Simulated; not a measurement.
A run on Te2Mo that went wrong

Someone meant to compute Te2Mo with r2SCAN, plane waves and PAW and wrote this input.

```yaml
crystal:
  lattice:
    - [3.366417174, 0.0, 0.0]
    - [0.0, 1.8417492501, 0.0]
    - [-0.0453722832, 0.0, 19.1434491904]
  atoms:
    - { symbol: Te, position: [0.07915213, 0.75, 0.44347268] }
    - { symbol: Te, position: [0.92084787, 0.25, 0.55652732] }
    - { symbol: Te, position: [0.5707489, 0.25, 0.45929642] }
    - { symbol: Te, position: [0.4292511, 0.75, 0.54070358] }
    - { symbol: Mo, position: [0.81865244, 0.75, 0.50253463] }
    - { symbol: Mo, position: [0.18134756, 0.25, 0.49746537] }
basis:
  ecutwfc: 500
kpoints:
  mp_grid: { grid: [6, 10, 1] }
hamiltonian:
  xc: r2scan
scf:
  occupations: { method: gaussian, width: 0.1 }
  max_iter: 61
output:
  forces: true
  stress: true
  eigenvalues: true
```

Command:

```bash
dft run input.yaml --threads 1 --pin off --max-ram 2560MiB --backend cpu --events-out ev --progress --plain --runs-dir out
```

The program printed (HF is the Harris–Foulkes energy, dr2 the density residual in eV):

```text
Pseudopotential: Mo, paw, valence charge 14, recommended cutoff 500 eV (meta_gga)
Crystal: 6 atoms, lattice volume = 118.691 Å³
Basis set: ecut = 500 eV, 3001 PW (Γ), exchange–correlation on 100×60×576 points (64 copies of the dense FFT grid, shifted against one another)
Bands: 56, of which v1, the nominal top of the filled ones, is band 46 counted from 1 (45 counted from 0)
Symmetry: 4 space group operations
Space group: P21/m (ITA 11), of the structure as read, at distance tolerance 4.9e-5 Å
k-points: 24 of 60
PAW frozen core: Te, regenerated for the run's functional (the file was generated under x = pbe(κ = 0.804, μ = 0.2195), c = pbe(β = 0.0667))
PAW frozen core: Mo, regenerated for the run's functional (the file was generated under x = pbe(κ = 0.804, μ = 0.2195), c = pbe(β = 0.0667))
Initial density: superposition of atomic densities, corrected by the library's trained network
SCF iter   1: HF=-44003.030823 eV  Δρ=2.42e0  dr2=4.39e4  dr2_τ=1.97e2
SCF iter   2: HF=-60566.184634 eV  Δρ=4.58e0  dr2=4.80e4  dr2_τ=8.90e4
SCF iter   3: HF=-44666.116287 eV  Δρ=2.72e0  dr2=1.96e4  dr2_τ=3.14e3
SCF iter   4: HF=-41147.763431 eV  Δρ=2.09e0  dr2=1.12e4  dr2_τ=1.46e3
   ...
automatic band count: iteration 10 solves 55 bands in place of 56: the levels show a gap, and the empty bands left out lie too high to hold charge; the band table lists the bands solved (type scf.n_extra_bands for more)
automatic band count: iteration 11 solves 56 bands in place of 55: the levels no longer show a gap clear of their residuals, so the SCF keeps every band
SCF iter  19: HF=-37187.724940 eV  Δρ=1.64e-5  dr2=9.91e-7  dr2_τ=5.25e-8
SCF iter  20: HF=-37187.724941 eV  Δρ=5.23e-6  dr2=1.24e-7  dr2_τ=9.26e-9
SCF iter  21: F=-37187.724941 eV  HF=-37187.724941 eV  Δρ=2.05e-6  dr2=6.13e-9  dr2_τ=6.31e-10
SCF 1 converged in 21 iterations: F = -37187.724941 eV  dr2 = 6.13e-9
SCF converged after 21 iterations
Free energy (F): -37187.724941 eV
E sigma→0 (E₀):  -37187.720335 eV
Entropy (-TS):   -0.009212 eV (-1.535 meV/atom)
Fermi energy:    15.102801 eV
--- Forces (eV/Å), atoms counted from 1 ---
  atom   1  Te     8.35644705    -0.00000000  -416.15049057
  atom   2  Te    -8.35644705     0.00000000   416.15049057
  atom   3  Te   -15.33432416     0.00000000  -246.44870947
  atom   4  Te    15.33432416    -0.00000000   246.44870947
  atom   5  Mo   -78.63220278     0.00000000   -25.92281708
  atom   6  Mo    78.63220278    -0.00000000    25.92281708
--- Stress (GPa, compression-positive) ---
     1865.759830      -0.000000      -2.456302
       -0.000000    1909.479096       0.000000
       -2.456299       0.000000    1730.811611
  P = ⅓ Tr σ = 1835.3502 GPa (18353.502 kbar)
```

Task: The run finished without an error. What is wrong all the same?

Result: The fault is lattice vectors converted from bohr twice. Every length is 0.529 of its true value, so the cell is crushed to 15 % of its volume. The cure is the vectors in angstrom.

Mended input, as a difference (which also takes the iteration limit of the reference run):

```diff
 crystal:
   lattice:
-    - [3.366417174, 0.0, 0.0]
-    - [0.0, 1.8417492501, 0.0]
-    - [-0.0453722832, 0.0, 19.1434491904]
+    - [6.3616090156, 0.0, 0.0]
+    - [0.0, 3.48040306, 0.0]
+    - [-0.0857412231, 0.0, 36.1758904685]
 scf:
-  max_iter: 61
```

The mended run converges, with a pressure of -0.01 GPa, a largest force of 0.084 eV/Å, no gap. The faulty run's energy lay 121 eV per atom higher.

The mended run took 2.7 min on 1 thread of Intel(R) Xeon(R) Platinum 8488C (Sapphire Rapids) (shared host), peak memory 2.2 GiB.